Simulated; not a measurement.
**Choice of functional: CsCl**

```xyz
2
Lattice="0.0000 3.5100 3.5100 3.5100 0.0000 3.5100 3.5100 3.5100 0.0000" Properties=species:S:1:pos:R:3 pbc="T T T"
Cs    0.0000    0.0000    0.0000
Cl    3.5100    3.5100    3.5100
```

Atoms are numbered in the order listed.

The cell is COD entry 9008620, as deposited and not checked against the literature; nothing was relaxed.

No spin–orbit coupling, which matters for the heavy atoms here.

One fixed cell is solved with several functionals by PAW (frozen-core files), scalar-relativistically. A positive pressure means that the functional wants a larger cell.

The PAW files were made with PBE; their cores are remade for each functional.

Numerical set-up: a Γ-centred 6×6×6 k mesh, Fermi–Dirac smearing of 0.02 eV, cutoff 420 eV, no spin polarisation.

Cutoffs: PBE 420 eV, LDA 420 eV, PBEsol 420 eV, r²SCAN 500 eV.

```json
{"setting": "PBE", "P (GPa)": "0.32", "gap over the k mesh and a high-symmetry path (eV)": "4.91", "lowest level at Γ above −25 eV, from the valence-band top or, without a gap, the Fermi level (eV)": "-18.94"}
{"setting": "LDA", "P (GPa)": "-1.73", "gap over the k mesh and a high-symmetry path (eV)": "4.47", "lowest level at Γ above −25 eV, from the valence-band top or, without a gap, the Fermi level (eV)": "-18.97"}
{"setting": "PBEsol", "P (GPa)": "-0.67", "gap over the k mesh and a high-symmetry path (eV)": "4.77", "lowest level at Γ above −25 eV, from the valence-band top or, without a gap, the Fermi level (eV)": "-18.95"}
{"setting": "r²SCAN", "P (GPa)": "-0.08", "gap over the k mesh and a high-symmetry path (eV)": "5.47", "lowest level at Γ above −25 eV, from the valence-band top or, without a gap, the Fermi level (eV)": "-19.42"}
```

Run times: 4 timed runs behind this (inputs of 2 atoms) took 4.2 to 9.3 s of wall time each, on one thread of Arm Neoverse V1 (where recorded). Some hosts were shared with other jobs. The program was a development build.
